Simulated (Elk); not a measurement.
# Band structure of Al2Ru

```yaml
crystal:
  lattice:
    - [-1.56042, 1.56042, 4.22181]
    - [1.56042, -1.56042, 4.22181]
    - [1.56042, 1.56042, -4.22181]
  atoms:
    - { symbol: Al, position: [0.65920, 0.65920, 0.00000] }
    - { symbol: Al, position: [0.34080, 0.34080, 0.00000] }
    - { symbol: Ru, position: [0.00000, 0.00000, 0.00000] }
```

Atom numbers follow the list: Al1, Al2, Ru3.

Structure from Materials Project entry mp-1009834 (possibly hypothetical), not relaxed further.

Method: DFT, PBE, all-electron APW+lo, Dirac cores, scalar-relativistic bands in Elk 11.2.3 with local patches.

The runs use a Γ-centred 13×13×13 k mesh, Fermi–Dirac smearing of 0.0544 eV, R·Kmax = 8 on the mean sphere radius, lmax = 10, no spin polarisation; Elk's stock basis has no local orbital for empty d or f shells, so empty levels can lie too high; no run of a second program bears this one out, and levels, gaps and moments can depend on Elk's basis and start.

Points in fractions of the reciprocal vectors of this cell: Γ (0, 0, 0), X (0, 0, 0.5), P (0.25, 0.25, 0.25), N (0, 0.5, 0), M (0.5, 0.5, -0.5), S (0.284, 0.716, -0.284), S0 (-0.284, 0.284, 0.284). The path joins them by straight lines in the order Γ–X–P–N–Γ–M–S–S0–Γ; legs that retrace an earlier one aren't tabulated. Energies are in eV from the Fermi level.

(1) Is there a gap?

(2) List the levels between -20 and 10 eV at the symmetry points.

## Answers

(1) None at this level of theory (metallic, semimetallic, or a small gap that the functional closes).

(2) 
Γ: -10.91, -5.41, -3.79, -1.97 (×3), -0.95, 2.42, 4.93, 6.30 (×2), 6.31 (×2), 7.89
X: -6.51, -5.05, -3.47, -3.40, -3.06, -1.27, -0.30, 0.31, 1.88, 2.05, 5.02, 5.39, 5.91, 8.48, 9.43
P: -6.49, -4.63 (×2), -3.37, -1.69 (×2), -0.47, 0.31, 1.28, 3.57 (×2), 5.02, 5.67
N: -7.10, -6.60, -4.58, -2.90, -2.74, -2.54, -1.40, 0.62, 3.11, 5.31, 7.21, 8.82, 8.87, 9.74
M: -9.09, -8.41, -3.95, -2.58, -1.53 (×2), -0.92, 3.18 (×2), 6.55, 6.57, 8.81
S: -7.05, -6.25, -5.51, -2.83, -2.49, -2.45, -1.37, 0.33, 3.46, 5.83, 6.71, 8.80, 9.16
S0: -7.05, -6.25, -5.51, -2.83, -2.49, -2.45, -1.37, 0.33, 3.46, 5.83, 6.71, 8.80, 9.16

Run time: the Elk run behind this (3 atoms in its input) needed 3.6 min (wall time) on one thread (processor not recorded).
